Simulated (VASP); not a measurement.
Crystal: GeI2.

```xyz
3
Lattice="4.1300 0.0000 0.0000 -2.0650 3.5767 0.0000 0.0000 0.0000 6.7900" Properties=species:S:1:pos:R:3 pbc="T T T"
I     2.0650    1.1922    5.0925
I     0.0000    2.3845    1.6975
Ge    0.0000    0.0000    0.0000
```

| Quantity | Value |
| --- | --- |
| Program | VASP 6.6.1 |
| Task | relaxation of cell and atoms |
| Functional | PBE |
| Potentials or basis | VASP PAW PBE potentials, release 64 (I, Ge_d) |
| Cutoff | 600 eV |
| k mesh | 6 × 6 × 3 |
| Occupations | fermi-dirac, width 0.05 eV |
| Spin | no spin polarisation |

At the start: pressure 4.1 GPa; volume 33.43 Å³/atom.

Problem. Where does the relaxation end?

Solution. Over 21 steps the energy falls by 53.4 meV/atom and the volume is 40.39 Å³/atom (+20.8 %); space group P-3m1 (No. 164, to 0.05 Å).

The path:
```csv
step,energy change (eV),largest force (eV/Å),pressure (GPa),volume (Å³)
1,0.0000,0.4743,4.09,100.30
2,-0.1340,0.2433,-0.37,113.21
3,-0.1371,0.1596,0.08,111.36
4,-0.1396,0.1412,0.11,111.77
5,-0.1449,0.0891,0.06,113.01
6,-0.1470,0.0113,0.04,115.52
7,-0.1476,0.0169,-0.02,114.79
8,-0.1509,0.0004,0.09,115.31
9,-0.1562,0.0489,0.33,116.82
10,-0.1566,0.0695,0.44,117.46
11,-0.1583,0.0420,0.32,118.41
12,-0.1600,0.0349,-0.03,121.13
13,-0.1601,0.0267,-0.01,120.85
14,-0.1600,0.0184,0.02,120.56
15,-0.1601,0.0223,0.03,120.69
16,-0.1601,0.0248,0.03,120.78
17,-0.1601,0.0237,-0.02,120.86
18,-0.1602,0.0214,-0.01,121.00
19,-0.1603,0.0173,-0.03,121.27
20,-0.1603,0.0060,0.03,121.16
21,-0.1603,0.0070,0.02,121.17
```

Final structure:
```
CELL_PARAMETERS angstrom
4.30526 0.00000 0.00000
-2.15263 3.72846 0.00000
0.00000 0.00000 7.54845
ATOMIC_POSITIONS crystal
I 0.66667 0.33333 0.76910
I 0.33333 0.66667 0.23090
Ge 0.00000 0.00000 0.00000
```

Caveat: the volume moved by over 15 % at a fixed basis, so the end points are rough; this functional lacks dispersion, which binds the layers, so the pressure and a relaxed spacing across them are unreliable, and here the layers came unbound.

Cost: the PBE cell relaxation behind this (3 atoms in its input) took 6.5 min (wall time) on one MPI rank of Intel Xeon Platinum 8488C (Sapphire Rapids). Launch command: `mpirun -np 1 vasp_std > vasp.out`. The host was shared with other jobs, which can slow a run.
